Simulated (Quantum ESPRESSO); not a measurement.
Crystal: Pa.

```
Pa
1.0
    -1.96250    1.96250    1.61900
     1.96250   -1.96250    1.61900
     1.96250    1.96250   -1.61900
Pa
1
Direct
  0.00000 0.00000 0.00000
```

Base run:

| Item | Value |
| --- | --- |
| Program | Quantum ESPRESSO 7.5 |
| Functional | PBEsol |
| Potentials or basis | unnamed-code NC SR PBE actinides with PseudoDojo |
| Cutoff | 1116 eV |
| Density cutoff | 4463 eV |
| k mesh | 11 × 11 × 11 |
| Occupations | fermi-dirac, width 0.05 eV |
| Spin | no spin polarisation |

Its results: band gap on the k mesh none (metal or under the smearing width); pressure -6.1 GPa.

Q: The run is repeated on the same cell with these changes: functional from PBEsol to LDA. What comes out?

A: Band gap on the k mesh none (metal or under the smearing width); pressure -8.3 GPa.

LDA binds more tightly than PBEsol, so the same cell stands under less pressure.

Caveats: the potentials were made for another functional, which shifts forces and pressure; spin-orbit coupling is left out, which moves the levels of the heavy elements.

Wall time of the runs: LDA band structure, 57 s; PBEsol band structure, 57 s. They ran on 2 MPI ranks of Arm Neoverse V1. This isn't a like-for-like benchmark. The hosts were shared with other jobs.
